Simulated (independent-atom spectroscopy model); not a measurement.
Calculated for a thin film: kinematic factor at the mean atomic weight, Rutherford cross section in the laboratory frame with L'Ecuyer screening, area = atoms × cross section. Energy loss, isotope splitting and nuclear resonances are left out, resolution is ideal, and atoms about as light as the ion give no peak. Conditions: 0.3 MeV ¹H ions, scattering angle 165°.

Q: Which composition gives this spectrum?

```
energy (keV)  relative intensity
       168.8                 1.6
       234.1                15.3
       281.9               100.0
```

In this model the signal per atom, relative to the largest, is 0.0104 for the peak at 168.8, 0.0765 for the peak at 234.1, 1.00 for the peak at 281.9.

A. LiCu₃O₃
B. LiCu₂O₂
C. LiCu₂O₄
D. Li₃Cu₂O₄

A: D. Assignments: 168.8 Li, 234.1 O, 281.9 Cu. Intensity over signal per atom gives Li 1.6/0.0104 ≈ 150, O 15.3/0.0765 ≈ 200, Cu 100.0/1.00 ≈ 100, in the ratio 3 : 4 : 2.
